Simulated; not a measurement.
**YbN across functionals**

```yaml
crystal:
  lattice:
    - [0.00000, 2.39260, 2.39260]
    - [2.39260, 0.00000, 2.39260]
    - [2.39260, 2.39260, 0.00000]
  atoms:
    - { symbol: Yb, position: [0.00000, 0.00000, 0.00000] }
    - { symbol: N, position: [0.50000, 0.50000, 0.50000] }
```

Atom numbers follow the list: Yb1, N2.

The conventional cell has a = 4.785 Å, b = 4.785 Å, c = 4.785 Å, α = 90.00°, β = 90.00°, γ = 90.00°. Yb (atom 1) has 6 N at 2.39 Å as nearest neighbours. N (atom 2) is surrounded by 6 Yb at 2.39 Å.

The cell is COD entry 9008771, as deposited and not checked against the literature; nothing was relaxed.

Where the f shell is localised, expect the real compound to differ from this run without U.

Spin–orbit coupling is left out, though it moves levels of the heavy atoms by tenths of an eV or more.

One fixed cell is solved with several functionals by full-potential LAPW, scalar-relativistically. A positive pressure means that the functional wants a larger cell.

Sampling and basis: a Γ-centred 12×12×12 k mesh, Fermi–Dirac smearing of 0.05 eV, basis error target 0.25 meV/atom, no spin polarisation.

```csv
setting,P (GPa),"lowest level at Γ above −25 eV, from the valence-band top or, without a gap, the Fermi level (eV)"
PBE,1.31,-22.57
LDA,-10.12,-22.50
PBEsol,-5.28,-22.52
r²SCAN,-1.67,-23.54
```

Run times: 4 timed runs behind this (inputs of 2 atoms) took 34 to 45 s of wall time each, on one thread (processor not recorded). The program was a development build.
